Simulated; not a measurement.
# Si7Ge: densities and their differences, part 2 of 2

For Si7Ge at its listed geometry, this session asks how the density differs from that of free atoms, which states sit where, where a hole goes, where an added electron goes, how the density follows a moved atom, how compression changes the bonding charge and how the functional moves the density.

DFT PBE, scalar-relativistic, plane waves, PAW.

## Step 6: Adding 0.5 electron a cell

A uniform background keeps the cell neutral, and the atoms stay fixed.

The input, input.yaml:

```yaml
crystal:
  lattice:
    - [5.46539507, 0.0, 0.0]
    - [0.0, 5.46539507, 0.0]
    - [0.0, 0.0, 5.46539507]
  atoms:
    - { symbol: Si, position: [0.25261521, 0.25261521, 0.25261521] }
    - { symbol: Si, position: [0.0, 0.5, 0.5] }
    - { symbol: Si, position: [0.5, 0.5, 0.0] }
    - { symbol: Si, position: [0.5, 0.0, 0.5] }
    - { symbol: Si, position: [0.74738479, 0.25261521, 0.74738479] }
    - { symbol: Si, position: [0.74738479, 0.74738479, 0.25261521] }
    - { symbol: Si, position: [0.25261521, 0.74738479, 0.74738479] }
    - { symbol: Ge, position: [0.0, 0.0, 0.0] }
total_charge: -0.5
basis:
  ecutwfc: 500
  fft_grid_basis: typed
kpoints:
  mp_grid: { grid: [6, 6, 6] }
hamiltonian:
  xc: pbe
scf:
  occupations: { method: gaussian, width: 0.05 }
output:
  forces: true
  stress: true
  eigenvalues: true
  bader: true
  write_density: true
  volumetric_format: npy
```

Started as:

```bash
dft run input.yaml --threads 2 --pin off --max-ram 4096MiB --backend cpu --events-out ev --progress --plain --runs-dir out
```

The program printed:

```text
Warning: RAYON_NUM_THREADS=2 ignored (pool sized by the plan → 2); use --threads N
Engine: dft, x86_64-unknown-linux-gnu
Pseudopotentials: kind: paw
Pseudopotential: Si, paw, valence charge 4, recommended cutoff 420 eV (normal), Si.paw
Pseudopotential: Ge, paw, valence charge 14, recommended cutoff 420 eV (normal), Ge.paw
Functional definition: PBE
  parameter kappa = 0.804
  parameter beta = 0.06672455060314922
  exchange = pbe_x(kappa = kappa, mu = beta*pi^2/3)
  correlation = pbe_c(beta = beta)
Crystal: 8 atoms, lattice volume = 163.254 Å³
Basis set: ecut = 500 eV, 4139 PW (Γ), exchange–correlation on 80×80×80 points (8 copies of the dense FFT grid, shifted against one another)
Bands: 30, of which v1, the nominal top of the filled ones, is band 21 counted from 1 (20 counted from 0)
Symmetry: 24 space group operations
Space group: P-43m (ITA 215), of the structure as read, at distance tolerance 5.5e-5 Å
k-points: 20 of 216 (time reversal used)
Non-local potential: Si, projectors of the file, l = 0: 2, l = 1: 2, l = 2: 2
Non-local potential: Ge, projectors of the file, l = 0: 2, l = 1: 2, l = 2: 3, l = 3: 1
PAW form: soft (Blöchl's): semilocal exchange-correlation on the pseudo side does not see the compensation charge
PAW one-centre angular grid: Si, 110 points (default); XC on 64 Gauss nodes
PAW one-centre angular grid: Ge, 590 points (default); XC on 64 Gauss nodes
Initial density: superposition of atomic densities (neutral atoms scaled as one to the charged cell's electrons: chi_scale 0, normalization atom), corrected by the library's trained network
Initial wavefunctions: pseudopotential atomic-orbital guess
Functional: x = pbe(κ = 0.804, μ = 0.2195149727645171), c = pbe(β = 0.06672455060314922)
SCF iter   1: F=—  HF=-8742.290816 eV  |F-HF|=—  |Δ(HF+E_count)|=         —  Δρ=2.02e-2  dr2=1.04e0  ethr=1.77e-3  ⟨swp⟩=8.4  Hψ=3249  notcnv=0
preconditioner: auto → Resta (q_TF=auto, 2.180 Å⁻¹)  ε∞=5.3  [insulator: Δε(μ)=0.103 eV  Ē_g=8.032 eV  σ=0.050 eV  W_gap=0.57  n_scr=26 (ndim 8)  ℏωp=16.6 eV  f_vac=0.000  D(μ)=1.76/eV (n_scr^D=6)  ε∞_Penn≈5.3]
SCF iter   2: F=—  HF=-8741.959490 eV  |F-HF|=—  |Δ(HF+E_count)|=   3.31e-1  Δρ=6.60e-3  dr2=1.25e-1  ethr=1.77e-3  ⟨swp⟩=2.8  Hψ=1351  notcnv=0  defer=42
preconditioner: auto → Kerker (q_TF=auto, 2.180 Å⁻¹)  [metal: Δε(μ)=0.050 eV  Ē_g=8.050 eV  σ=0.050 eV  W_gap=0.49  n_scr=26 (ndim 8)  ℏωp=16.6 eV  f_vac=0.000  D(μ)=1.94/eV (n_scr^D=6)]
SCF iter   3: F=—  HF=-8741.906438 eV  |F-HF|=—  |Δ(HF+E_count)|=   5.31e-2  Δρ=3.36e-3  dr2=2.18e-2  ethr=2.94e-4  ⟨swp⟩=2.4  Hψ=1103  notcnv=0  defer=51
SCF iter   4: F=—  HF=-8741.900477 eV  |F-HF|=—  |Δ(HF+E_count)|=   5.96e-3  Δρ=8.47e-4  dr2=1.99e-3  ethr=5.13e-5  ⟨swp⟩=2.0  Hψ=1093  notcnv=0  defer=52
SCF iter   5: F=—  HF=-8741.901120 eV  |F-HF|=—  |Δ(HF+E_count)|=   6.43e-4  Δρ=2.01e-4  dr2=1.02e-4  ethr=4.67e-6  ⟨swp⟩=2.0  Hψ=982  notcnv=0  defer=52
SCF iter   6: F=—  HF=-8741.901190 eV  |F-HF|=—  |Δ(HF+E_count)|=   6.99e-5  Δρ=3.60e-5  dr2=2.70e-6  ethr=2.41e-7  ⟨swp⟩=2.0  Hψ=883  notcnv=0  defer=52
SCF iter   7: F=—  HF=-8741.901202 eV  |F-HF|=—  |Δ(HF+E_count)|=   1.24e-5  Δρ=7.37e-6  dr2=1.02e-7  ethr=6.36e-9  ⟨swp⟩=2.0  Hψ=1037  notcnv=0  defer=52
SCF iter   8: F=-8741.901202 eV  HF=-8741.901202 eV  |F-HF|=5.23e-9  |Δ(HF+E_count)|=   1.80e-7  Δρ=1.46e-6  dr2=3.73e-9  ethr=2.35e-10  ⟨swp⟩=10.4  Hψ=2848  notcnv=0
SCF 1 converged in 8 iterations: F = -8741.901202 eV  dr2 = 3.73e-9
SCF converged after 8 iterations
Free energy (F): -8741.901202 eV
Harris-Foulkes:  -8741.901202 eV  (|F-HF|=5.23e-9)
Internal energy: -8741.898534 eV  (E = F + TS)
E sigma→0 (E₀):  -8741.899868 eV
Entropy (-TS):   -0.002668 eV (-0.334 meV/atom)
Fermi energy:    7.563892 eV
--- Per-component energies (eV) ---
  E_band       = -129.733490
  E_kinetic    = 399.642351
  E_local      = -3217.243631  (includes V_loc(G=0)·N_el)
  E_nonlocal   = 602.141537
  E_hartree    = 1407.383402
  E_xc         = -466.561448
  E_vxc        = -397.912887  (∫ρ·V_xc dr)
  E_paw        = -5609.858329  (= ΣΔE_a)
  E_vpaw       = -331.127818  (= ΣTr[D̂ρ^β])
  E_aug_tail   = 0.000036  (compensation charges beyond the density's cutoff)
  E_ewald      = -1857.402452
  E_smearing   = -0.002668  (= −TS)
  E_closure    = -0.000000  (closes the sum)
  E_deformation_potential = -6.376302  (in the stress; not in F)
  Σ components = -8741.901202   (vs F -8741.901202, Δ=0.00e0)
--- Forces (eV/Å), atoms counted from 1 ---
  atom   1  Si     0.13023813     0.13023813     0.13023813
  atom   2  Si    -0.00000000     0.00000000     0.00000000
  atom   3  Si    -0.00000000     0.00000000    -0.00000000
  atom   4  Si    -0.00000000     0.00000000     0.00000000
  atom   5  Si    -0.13023813     0.13023813    -0.13023813
  atom   6  Si    -0.13023813    -0.13023813     0.13023813
  atom   7  Si     0.13023813    -0.13023813    -0.13023813
  atom   8  Ge    -0.00000000     0.00000000     0.00000000
  max |Σ_I F_I| component: 5.55e-17 eV/Å
--- Stress (GPa, compression-positive) ---
        0.085314      -0.000000       0.000000
       -0.000000       0.085314      -0.000000
        0.000000      -0.000000       0.085314
  P = ⅓ Tr σ = 0.0853 GPa (0.853 kbar)
--- Band table (eV; the first three rows and the last of 20) ---
  k-point 0: bands = ["-17.6429", "-17.6429", "-17.6429", "-17.6180", "-17.6180", "-5.5921", "-1.9322", "-1.3892", "-1.3892", "-1.3654", "-1.3654", "-1.3654", "3.5647", "3.5647", "3.5647", "3.6248", "3.6248", "3.6248", "6.4723", "6.4723", "6.4723", "6.8479", "7.2070", "7.2070", "7.2070", "7.2624", "7.2624", "9.0299", "9.0299", "9.0299"]
  k-point 1: bands = ["-17.6429", "-17.6429", "-17.6429", "-17.6180", "-17.6179", "-5.4727", "-2.7081", "-1.7007", "-1.3546", "-1.3270", "-1.3270", "-0.1002", "3.2849", "3.2903", "3.2903", "3.3055", "3.7070", "3.7070", "5.7139", "6.0436", "6.0436", "6.9848", "7.5184", "7.7726", "7.8070", "7.8070", "7.8485", "8.7504", "9.6155", "9.6155"]
  k-point 2: bands = ["-17.6430", "-17.6430", "-17.6429", "-17.6180", "-17.6179", "-5.1178", "-3.7036", "-1.6425", "-1.2807", "-1.2448", "-1.2448", "1.3318", "2.8093", "2.8093", "2.8136", "2.8335", "4.0330", "4.0330", "4.3282", "5.2754", "5.2754", "7.1513", "8.1168", "8.4490", "9.1260", "9.2205", "9.2205", "9.2356", "10.5852", "10.8239"]
  k-point 19: bands = ["-17.6430", "-17.6430", "-17.6430", "-17.6177", "-17.6177", "-3.6254", "-3.1755", "-3.1755", "-3.1755", "-0.7477", "-0.4943", "-0.4943", "-0.4943", "5.1532", "5.1532", "5.1912", "5.1912", "5.1912", "5.3776", "5.3776", "5.3776", "7.4801", "7.9225", "7.9225", "7.9225", "9.6871", "9.6871", "9.6871", "9.8682", "9.8682"]
--- Bader charges: 8 sites ---
  site symbol  charge [e]  shift [e]
     0     Si      0.0022     0.0016
     1     Si     -0.0446     0.0020
     2     Si     -0.0446     0.0020
     3     Si     -0.0446     0.0020
     4     Si      0.0022     0.0016
     5     Si      0.0022     0.0016
     6     Si      0.0022     0.0016
     7     Ge     -0.3750     0.0003
  estimated error of the sums over rays = 6.0e-4 e
```

Wall time 96 s (2 threads of Intel Xeon Platinum 8259CL at 2.50GHz (Skylake/Cascade Lake), shared host); peak memory 0.48 GiB.

Change of density for each electron added.

Density after less before, for each carrier, in a lattice plane of the grid's cell (edges 5.47 and 5.47 Å, at 0.000 of the third edge), which holds Si and Ge.

Values in 10⁻³ per Å³, 12 rows by 12 columns:
```
  4.67  10.31   6.72   4.14   5.06   5.99   6.23   5.99   5.06   4.14   6.72  10.31
  8.62   6.72   4.25   4.56   5.89   6.36   6.37   6.36   5.89   4.56   4.25   6.72
  4.25   4.14   4.56   5.77   6.60   6.76   6.79   6.76   6.60   5.77   4.56   4.14
  4.72   5.06   5.89   6.60   7.06   7.84   8.22   7.84   7.06   6.60   5.89   5.06
  5.80   5.99   6.36   6.76   7.84   7.42   5.04   7.42   7.84   6.76   6.36   5.99
  6.11   6.23   6.37   6.79   8.22   5.04   1.65   5.04   8.22   6.79   6.37   6.23
  5.80   5.99   6.36   6.76   7.84   7.42   5.04   7.42   7.84   6.76   6.36   5.99
  4.72   5.06   5.89   6.60   7.06   7.84   8.22   7.84   7.06   6.60   5.89   5.06
  4.25   4.14   4.56   5.77   6.60   6.76   6.79   6.76   6.60   5.77   4.56   4.14
  8.62   6.72   4.25   4.56   5.89   6.36   6.37   6.36   5.89   4.56   4.25   6.72
  4.67  10.31   6.72   4.14   5.06   5.99   6.23   5.99   5.06   4.14   6.72  10.31
-38.12   4.67   8.62   4.25   4.72   5.80   6.11   5.80   4.72   4.25   8.62   4.67
```
Columns run along the first of these edges and rows up along the second, over one cell in 12 and 12 even steps from the bottom left corner. Atoms in the plane (fractional): Si at (0.50, 0.50), Ge at (0.00, 0.00).

**Describe the change of density.**

In space (atomic cells sized by Bader volumes, not orbital character) the change of density that the added electron brings, screening included, divides as Si about 85 % and Ge about 15 %; this need not match the band edge's orbital character. Outside the cores it is densest at the edge of the Si core regions. There is almost no counter-flow of charge.

## Step 7: Moving Ge8 by 0.15 Å

The shift is (0.060, 0.120, 0.068) Å; all periodic copies of the atom move with it.

The input, input.yaml:

```yaml
crystal:
  lattice:
    - [5.46539507, 0.0, 0.0]
    - [0.0, 5.46539507, 0.0]
    - [0.0, 0.0, 5.46539507]
  atoms:
    - { symbol: Si, position: [0.25261521, 0.25261521, 0.25261521] }
    - { symbol: Si, position: [0.0, 0.5, 0.5] }
    - { symbol: Si, position: [0.5, 0.5, 0.0] }
    - { symbol: Si, position: [0.5, 0.0, 0.5] }
    - { symbol: Si, position: [0.74738479, 0.25261521, 0.74738479] }
    - { symbol: Si, position: [0.74738479, 0.74738479, 0.25261521] }
    - { symbol: Si, position: [0.25261521, 0.74738479, 0.74738479] }
    - { symbol: Ge, position: [0.0109306854, 0.021897168, 0.0124211351] }
basis:
  ecutwfc: 500
  fft_grid_basis: typed
kpoints:
  mp_grid: { grid: [6, 6, 6] }
hamiltonian:
  xc: pbe
scf:
  occupations: { method: gaussian, width: 0.05 }
output:
  forces: true
  stress: true
  eigenvalues: true
  bader: true
  write_density: true
  volumetric_format: npy
```

Started as:

```bash
dft run input.yaml --threads 2 --pin off --max-ram 4096MiB --backend cpu --events-out ev --progress --plain --runs-dir out
```

The program printed, shortened:

```text
Warning: RAYON_NUM_THREADS=2 ignored (pool sized by the plan → 2); use --threads N
[...]
Pseudopotentials: kind: paw
Pseudopotential: Si, paw, valence charge 4, recommended cutoff 420 eV (normal), Si.paw
Pseudopotential: Ge, paw, valence charge 14, recommended cutoff 420 eV (normal), Ge.paw
Functional definition: PBE
[...]
Crystal: 8 atoms, lattice volume = 163.254 Å³
[...]
  P = ⅓ Tr σ = 1.9599 GPa (19.599 kbar)
--- Band table (eV; the first three rows and the last of 112) ---
[... band rows left out ...]
[...]
--- Bader charges: 8 sites ---
  site symbol  charge [e]  shift [e]
     0     Si      0.2749     0.0152
     1     Si      0.0157     0.0019
     2     Si      0.0159     0.0019
     3     Si      0.0179     0.0020
     4     Si      0.0633     0.0018
     5     Si      0.0306     0.0029
     6     Si      0.0263     0.0029
     7     Ge     -0.4446     0.0133
  estimated error of the sums over rays = 5.9e-4 e
```

Wall time 2.6 min (2 threads of Intel Xeon Platinum 8259CL at 2.50GHz (Skylake/Cascade Lake), shared host); peak memory 0.82 GiB.

Change of the density less the rigid motion of the neutral atom's own density.

About 0.14 e is rearranged in the cell. The largest gain outside the cores, 0.05 e/Å³, lies 0.9 Å from a Si nucleus, and the largest loss, 0.03 e/Å³, 1.1 Å from a Si nucleus.

The force on it changes by 2.25 eV/Å along the move, against it: a stiffness of about 15 eV/Å² for this sublattice shift.

## Step 8: The cell at 90 % of its volume

Fractional coordinates and the k mesh are kept.

The input, input.yaml:

```yaml
crystal:
  lattice:
    - [5.2767809228, 0.0, 0.0]
    - [0.0, 5.2767809228, 0.0]
    - [0.0, 0.0, 5.2767809228]
  atoms:
    - { symbol: Si, position: [0.25261521, 0.25261521, 0.25261521] }
    - { symbol: Si, position: [0.0, 0.5, 0.5] }
    - { symbol: Si, position: [0.5, 0.5, 0.0] }
    - { symbol: Si, position: [0.5, 0.0, 0.5] }
    - { symbol: Si, position: [0.74738479, 0.25261521, 0.74738479] }
    - { symbol: Si, position: [0.74738479, 0.74738479, 0.25261521] }
    - { symbol: Si, position: [0.25261521, 0.74738479, 0.74738479] }
    - { symbol: Ge, position: [0.0, 0.0, 0.0] }
basis:
  ecutwfc: 500
  fft_grid_basis: typed
kpoints:
  mp_grid: { grid: [6, 6, 6] }
hamiltonian:
  xc: pbe
scf:
  occupations: { method: gaussian, width: 0.05 }
output:
  forces: true
  stress: true
  eigenvalues: true
  bader: true
  write_density: true
  volumetric_format: npy
  elf: true
```

Started as:

```bash
dft run input.yaml --threads 2 --pin off --max-ram 4096MiB --backend cpu --events-out ev --progress --plain --runs-dir out
```

The program printed, shortened:

```text
Warning: RAYON_NUM_THREADS=2 ignored (pool sized by the plan → 2); use --threads N
[...]
Pseudopotentials: kind: paw
Pseudopotential: Si, paw, valence charge 4, recommended cutoff 420 eV (normal), Si.paw
Pseudopotential: Ge, paw, valence charge 14, recommended cutoff 420 eV (normal), Ge.paw
Functional definition: PBE
[...]
Crystal: 8 atoms, lattice volume = 146.929 Å³
[...]
        0.000000       0.000000      13.888360
  P = ⅓ Tr σ = 13.8884 GPa (138.884 kbar)
--- Band table (eV; the first three rows and the last of 20) ---
[...]
--- Bader charges: 8 sites ---
  site symbol  charge [e]  shift [e]
     0     Si      0.1054     0.0099
     1     Si      0.0511     0.0153
     2     Si      0.0511     0.0153
     3     Si      0.0511     0.0153
     4     Si      0.1054     0.0099
     5     Si      0.1054     0.0099
     6     Si      0.1054     0.0099
     7     Ge     -0.5747     0.0062
  estimated error of the sums over rays = 5.4e-4 e
```

Wall time 2.1 min (2 threads of Intel Xeon Platinum 8259CL at 2.50GHz (Skylake/Cascade Lake), shared host); peak memory 0.48 GiB.

Deformation density at this volume.

Deformation density in a lattice plane of the grid's cell (edges 5.28 and 5.28 Å, at 0.000 of the third edge), which holds Si and Ge.

Values in 10⁻³ e/Å³, 12 rows by 12 columns:
```
-35.77 -45.54  22.39   8.91 -17.95 -24.67 -24.38 -24.67 -17.95   8.91  22.39 -45.54
-11.61  22.39  40.80   8.08 -16.13 -18.84 -18.20 -18.84 -16.13   8.08  40.80  22.39
  2.67   8.91   8.08   0.82   7.07   6.39  -0.89   6.39   7.07   0.82   8.08   8.91
-17.03 -17.95 -16.13   7.07  38.64  21.74  -8.93  21.74  38.64   7.07 -16.13 -17.95
-24.10 -24.67 -18.84   6.39  21.74 -20.86 -45 -20.86  21.74   6.39 -18.84 -24.67
-24.40 -24.38 -18.20  -0.89  -8.93 -45  -6.65 -45  -8.93  -0.89 -18.20 -24.38
-24.10 -24.67 -18.84   6.39  21.74 -20.86 -45 -20.86  21.74   6.39 -18.84 -24.67
-17.03 -17.95 -16.13   7.07  38.64  21.74  -8.93  21.74  38.64   7.07 -16.13 -17.95
  2.67   8.91   8.08   0.82   7.07   6.39  -0.89   6.39   7.07   0.82   8.08   8.91
-11.61  22.39  40.80   8.08 -16.13 -18.84 -18.20 -18.84 -16.13   8.08  40.80  22.39
-35.77 -45.54  22.39   8.91 -17.95 -24.67 -24.38 -24.67 -17.95   8.91  22.39 -45.54
314.21 -35.77 -11.61   2.67 -17.03 -24.10 -24.40 -24.10 -17.03   2.67 -11.61 -35.77
```
Columns run along the first of these edges and rows up along the second, over one cell in 12 and 12 even steps from the bottom left corner. Atoms in the plane (fractional): Si at (0.50, 0.50), Ge at (0.00, 0.00).

Si–Si (2.28 Å): Δρ is +0.21 e/Å³ at the midpoint, where it peaks: covalent bond charge.
Ge–Si (2.31 Å): Δρ is +0.19 e/Å³ at the midpoint, where it peaks: a build-up of bond charge, the mark of a shared pair.
Outside the cores the largest gain is 0.21 e/Å³, 1.1 Å from a Si nucleus, and the largest loss 0.08 e/Å³, at the edge of the Si core regions.
In all about 0.29 e an atom is rearranged against the free atoms.
Bader charges: Si +0.08 and Ge −0.57 e.

## Step 9: The same cell with r2SCAN

The input, input.yaml:

```yaml
crystal:
  lattice:
    - [5.46539507, 0.0, 0.0]
    - [0.0, 5.46539507, 0.0]
    - [0.0, 0.0, 5.46539507]
  atoms:
    - { symbol: Si, position: [0.25261521, 0.25261521, 0.25261521] }
    - { symbol: Si, position: [0.0, 0.5, 0.5] }
    - { symbol: Si, position: [0.5, 0.5, 0.0] }
    - { symbol: Si, position: [0.5, 0.0, 0.5] }
    - { symbol: Si, position: [0.74738479, 0.25261521, 0.74738479] }
    - { symbol: Si, position: [0.74738479, 0.74738479, 0.25261521] }
    - { symbol: Si, position: [0.25261521, 0.74738479, 0.74738479] }
    - { symbol: Ge, position: [0.0, 0.0, 0.0] }
basis:
  ecutwfc: 500
  fft_grid_basis: typed
kpoints:
  mp_grid: { grid: [6, 6, 6] }
hamiltonian:
  xc: r2scan
scf:
  occupations: { method: gaussian, width: 0.05 }
output:
  forces: true
  stress: true
  eigenvalues: true
  bader: true
  write_density: true
  volumetric_format: npy
```

Started as:

```bash
dft run input.yaml --threads 2 --pin off --max-ram 4096MiB --backend cpu --events-out ev --progress --plain --runs-dir out
```

The program printed, shortened:

```text
Warning: RAYON_NUM_THREADS=2 ignored (pool sized by the plan → 2); use --threads N
[...]
Pseudopotentials: kind: paw
Pseudopotential: Si, paw, valence charge 4, recommended cutoff 500 eV (meta_gga), Si.paw
Pseudopotential: Ge, paw, valence charge 14, recommended cutoff 500 eV (meta_gga), Ge.paw
Functional definition: r2SCAN
[...]
Crystal: 8 atoms, lattice volume = 163.254 Å³
[...]
  P = ⅓ Tr σ = 0.1620 GPa (1.620 kbar)
--- Band table (eV; the first three rows and the last of 20) ---
[... band rows left out ...]
[...]
--- Bader charges: 8 sites ---
  site symbol  charge [e]  shift [e]
     0     Si      0.0831     0.0020
     1     Si      0.0226     0.0032
     2     Si      0.0226     0.0032
     3     Si      0.0226     0.0032
     4     Si      0.0831     0.0020
     5     Si      0.0831     0.0020
     6     Si      0.0831     0.0020
     7     Ge     -0.4001     0.0014
  estimated error of the sums over rays = 6.1e-4 e
```

Wall time 1.8 min (2 threads of Intel Xeon Platinum 8259CL at 2.50GHz (Skylake/Cascade Lake), shared host); peak memory 0.67 GiB.

Density with r2SCAN less that of the base run, valid outside the PAW spheres.

The difference in a lattice plane of the grid's cell (edges 5.47 and 5.47 Å, at 0.000 of the third edge), which holds Si and Ge.

Ten even steps from '0' (-15.77 × 10⁻³ e/Å³) to '9' (90.09 × 10⁻³ e/Å³):
```
431111111111111111111113
001111111111111111111110
111111111111111111111111
111111111111111111111111
111111111111111111111111
111111111111111111111111
111111111111111111111111
111111111110001111111111
111111111100000111111111
111111111000000011111111
111111111100000111111111
111111111110001111111111
111111111111111111111111
111111111111111111111111
111111111111111111111111
111111111111111111111111
111111111111111111111111
001111111111111111111110
431111111111111111111113
951011111111111111111015
```
Columns run along the first of these edges and rows up along the second, over one cell in 24 and 20 even steps from the bottom left corner. Atoms in the plane (fractional): Si at (0.50, 0.50), Ge at (0.00, 0.00).

**How does the change of level move the electrons?**

r2SCAN has more density 1.1 Å from a Si nucleus (up to 0.01 e/Å³) and less at the edge of the Si core regions (by 0.007 e/Å³). Bader charges are Si +0.04 and Ge −0.31 e with PBE and Si +0.02 to +0.08 and Ge −0.40 e with r2SCAN. The gap on the mesh is 0.40 eV with PBE and 0.58 eV with r2SCAN.

## Step 10: What came out

This closing draws on all 2 parts.

```
                          quantity                                                       value
                   gap on the mesh                                                     0.40 eV
                          pressure                                                     1.7 GPa
                     Bader charges                               Si +0.01 to +0.07, Ge -0.31 e
       the top of the valence band                               Si 3p (85 %) and Ge 4p (15 %)
 the bottom of the conduction band                 Si 3p (60 %), Si 3s (25 %) and Ge 4s (10 %)
stiffness against the shift of Ge8                                                  15.0 eV/Å²
                    at 90 % volume  13.9 GPa, gap 0.17 eV, Bader Si +0.05 to +0.10, Ge -0.57 e
                       with r2SCAN                  gap 0.58 eV, 0.2 GPa, 1.8 min against 98 s
```

Si–Si (2.36 Å): Δρ is +0.19 e/Å³ at the midpoint, where it peaks: covalent bond charge. Ge–Si (2.39 Å): Δρ is +0.17 e/Å³ at the midpoint, where it peaks: charge gathers in the bond, as in covalent bonding. In space (atomic cells sized by Bader volumes, not orbital character) the change of density that the hole brings, screening included, divides as Si about 85 % and Ge about 15 %; this need not match the band edge's orbital character. In space (atomic cells sized by Bader volumes, not orbital character) the change of density that the added electron brings, screening included, divides as Si about 85 % and Ge about 15 %; this need not match the band edge's orbital character. Si–Si goes from 2.36 to 2.28 Å with the volume, and the deformation density at its midpoint from +0.19 to +0.21 e/Å³. r2SCAN has more density 1.1 Å from a Si nucleus (up to 0.01 e/Å³) and less at the edge of the Si core regions (by 0.007 e/Å³).

These are semilocal Kohn-Sham gaps, which aren't the measured quantity. Such gaps usually fall short of the measured ones.
